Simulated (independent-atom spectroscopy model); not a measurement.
**Microprobe k-ratios of InClO**

Material: InClO, density 4.516 g/cm³ (from a DFT-relaxed cell). k-ratios are calculated against notional pure-element standards by Monte Carlo with 8000 tracks; absorption is included, secondary fluorescence is not, and H to Be give no line. Absorption of lines under 1 keV comes from tables that are poor there, so their k-ratios are uncertain by tens of per cent; lines near an edge of the matrix are ill-defined too.

Input settings:

```yaml
task: "epma"
elements: ["In", "Cl", "O"]
counts: [1, 1, 1]
density: 4.516   # g/cm^3
beam_energy: 15.0   # keV
take_off_angle: 40   # deg
```

Beam 15 keV at normal incidence, take-off angle 40°.

| line | mass share (%) | k-ratio | k / mass fraction | escaping fraction | mean depth (nm) |
| --- | --- | --- | --- | --- | --- |
| In Lα | 69.1 | 0.613 | 0.89 | 0.87 | 350 |
| Cl Kα | 21.3 | 0.214 | 1.00 | 0.85 | 370 |
| O Kα | 9.6 | 0.0195 | 0.20 | 0.11 | 420 |

Run: 0.52 s of CPU time on 1 thread of Intel(R) Xeon(R) Processor @ 2.60GHz (shared host), peak memory 0.87 GiB. The time includes the standards where they had not yet been cached.
